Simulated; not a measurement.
Runs of the program on LaTe. It takes space group Fm-3m (No. 225, cubic). Conventional cell: a = 6.436 Å, b = 6.436 Å, c = 6.436 Å, α = 90.00°, β = 90.00°, γ = 90.00°. La (site symmetry m-3m) is surrounded by 6 Te at 3.22 Å. Te (site symmetry m-3m) has 6 La at 3.22 Å as nearest neighbours.

```tsv
level	gap on the mesh (eV)	pressure (GPa)	relaxed volume (Å³/atom)
PBEsol+D4	-	0.0	32.01
RPBE+D3(BJ)	-	0.0	26.03
PBEsol+D3(BJ)	-	0.0	(a)
revPBE+D4	none	0.0	32.96
RPBE+D4	-	0.0	(b)
revPBE+D3(BJ)	none	0.0	32.38
```

Alike in all rows: task relaxation of cell and atoms; potentials or basis built-in PAW; no spin polarisation; cell relaxed; k mesh 7 × 7 × 7; cutoff (eV) 420; smearing fermi-dirac 0.05 eV.

Q: Estimate the missing entries.

A: (a) 31.35; (b) 32.92.

Caveats: the plane-wave basis is chosen anew once the cell has moved, so the energies of steps on either side of that aren't comparable; the PAW data sets come from PBE, with cores solved anew for the run's functional, which leaves a small shift of forces and pressure; pairwise dispersion overbinds metals, which lowers pressure and volume (some runs); the volume moved by over 15 % (some runs); the volume moved by -22 % from the deposited cell, more than functionals usually miss (some runs).

A k mesh can miss the band edges, and the runs leave out spin-orbit coupling on La, Te.

A gap of «none» marks a metal or a gap under the smearing width.

Runs at the PBE level aren't shown here.

Wall-clock times with 2 atoms in the input: RPBE+D4 cell relaxation, 2 s; revPBE+D4 cell relaxation, 2.5 s; PBEsol+D3(BJ) cell relaxation, 2.5 s; revPBE+D3(BJ) cell relaxation, 2.5 s; PBEsol+D4 cell relaxation, 2.7 s; RPBE+D3(BJ) cell relaxation, 3.1 s. They ran on 2 threads of Intel Xeon 6975P-C (Granite Rapids). This isn't a like-for-like benchmark. The hosts were shared, and the program was a development build.
